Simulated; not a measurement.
## Equation of state of YbP under LDA

```yaml
crystal:
  lattice:
    - [0.00000, 2.77575, 2.77575]
    - [2.77575, 0.00000, 2.77575]
    - [2.77575, 2.77575, 0.00000]
  atoms:
    - { symbol: Yb, position: [0.50000, 0.50000, 0.50000] }
    - { symbol: P, position: [0.00000, 0.00000, 0.00000] }
```

The cell was scaled at fixed shape and fractions and run with an electronic-structure code, all-electron LAPW, scalar-relativistic; LDA, k mesh 8 × 8 × 8 on the cell of 2 atoms, fermi-dirac occupations of 0.05 eV, collinear spin, ferromagnetic start, no spin-orbit coupling. Energies are those that the program minimises, any entropy of the smearing included. For a metal such a mesh isn't converged to the digits shown. The moments vanished. Plain semilocal runs treat an open f shell poorly.

| V (Å³/atom) | energy over the lowest row (meV/atom) |
| --- | --- |
| 20.1034 | 0.00 |
| 20.5311 | 0.63 |
| 20.9588 | 5.42 |
| 21.3866 | ? |
| 21.8143 | 25.97 |
| 22.2420 | 40.99 |
| 22.6698 | 58.77 |

Problem. Fit the third-order Birch-Murnaghan form, give V0, B0 and B′, and predict the energy left open.

Solution. With y = (V0/V)^(2/3), E = E0 + (9 V0 B0/16) [(y - 1)³ B′ + (y - 1)² (6 - 4y)]. Least squares through the rows shown give V0 = 20.2556 Å³/atom, E0 = -0.28 meV, B0 = 79.35 GPa (1 eV/Å³ = 160.218 GPa) and B′ = 3.99, with a largest miss of 0.01 meV. At V = 21.3866 the form with these constants gives 14.00 meV; the run gave 14.00 meV an atom.

Cost: the LDA equation of state behind this (2 atoms in its input) took 88 s of wall time on 2 threads of Intel Xeon 6975P-C (Granite Rapids). The host was shared, so the time is rough. The program was a development build.
